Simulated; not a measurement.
**CsAu under changes of volume**

One of the cells (38.600 Å³/atom); the others are scaled copies at fixed shape and fractional positions:

```
CELL_PARAMETERS angstrom
4.25800 0.00000 0.00000
0.00000 4.25800 0.00000
0.00000 0.00000 4.25800
ATOMIC_POSITIONS crystal
Au 0.00000 0.00000 0.00000
Cs 0.50000 0.50000 0.50000
```

```yaml
Program: an electronic-structure code
Functional: r2SCAN
Potentials_or_basis: all-electron LAPW, scalar-relativistic
Cutoff: 123 eV (chosen from the basis error)
Basis_error_allowed: 0.001 eV/atom
k_mesh: 6 × 6 × 6
Occupations: fermi-dirac, width 0.05 eV
Spin: no spin polarisation
```

| volume (Å³/atom) | energy over the lowest point (meV/atom) | pressure (GPa) | gap on the mesh (eV) |
| --- | --- | --- | --- |
| 36.284 | 9.91 | 1.2 | 1.22 |
| 37.056 | 4.92 | 0.8 | 1.25 |
| 37.828 | 1.72 | 0.5 | 1.28 |
| 38.600 | 0.15 | 0.2 | 1.30 |
| 39.372 | 0.00 | -0.1 | 1.33 |
| 40.144 | 1.12 | -0.4 | 1.36 |
| 40.916 | ? | ? | ? |

Problem. What does the run at 40.916 Å³/atom give?

Solution. Energy over the lowest point 3.38 meV/atom; pressure -0.6 GPa; gap on the mesh 1.38 eV.

Worked out: A Birch-Murnaghan fit of order 3 (a polynomial in V^(-2/3)) to the other rows has its minimum at 39.07 Å³/atom with B0 = V·E''(V) = 14.0 GPa and B' = 4.9. It gives 3.37 meV/atom at 40.916 Å³/atom, against the run's 3.38, and -dE/dV = -0.6 GPa, against -0.6. A straight line through the other rows of the gap, of slope 1.36 eV per unit of ln V, extrapolates to 1.38 eV, against the run's 1.38.

Energies are extrapolated to zero smearing.

Caveats: spin-orbit coupling is left out, which moves the levels of the heavy elements.

A mesh can miss the band edges.

Timing: 7 timed runs behind this (r2SCAN single point; inputs of 2 atoms) needed 5.2 to 6.9 s of wall time each (median 5.8 s), on one thread of Intel Xeon 6975P-C (Granite Rapids). Launch command: `dft run input.yaml --threads 1 --pin off --max-ram 3072MiB --backend cpu --events-out ev --progress --plain --runs-dir out`. The hosts were shared, so the times are rough. The program was a development build.
